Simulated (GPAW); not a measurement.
## Si2W: equation of state with r2SCAN

Si2W:

```
W Si
1.0
    -1.60690    1.60690    3.91495
     1.60690   -1.60690    3.91495
     1.60690    1.60690   -3.91495
W Si
1 2
Cartesian
  0.0000 0.0000 0.0000
  0.0000 0.0000 5.2092
  0.0000 0.0000 2.6207
```

| Item | Value |
| --- | --- |
| Program | GPAW 26.7.0 |
| Task | equation of state |
| Functional | r2SCAN |
| Potentials or basis | GPAW PAW data sets (gpaw-data 1.2.1) |
| Cutoff | 600 eV |
| Basis | pw |
| k mesh | 8 × 8 × 8 |
| Occupations | fermi-dirac, width 0.05 eV |
| Spin | no spin polarisation |

| Quantity | Value |
| --- | --- |
| Equilibrium volume | 13.48 Å³/atom (rough: see the caveat) |
| Bulk modulus at fixed shape and positions | 234 GPa (rough) |

Energy against volume, from the lowest point:
```csv
volume (Å³/atom),energy (meV/atom)
12.670,39.48
12.939,16.89
13.209,4.06
13.479,0.00
13.748,3.84
14.018,14.79
14.287,32.12
```

Wall time 6 min on 4 MPI ranks on Arm Neoverse V2, with other jobs on the host, peak memory 0.6 GiB a rank.

Caveat: the cell was scaled at fixed shape and fractional positions, which overstates the stiffness of a crystal with free parameters, most of all of layers and chains; the PAW data sets were made with another functional, which shifts forces and pressure a little. The run has no spin-orbit coupling, so splittings on W are missing.
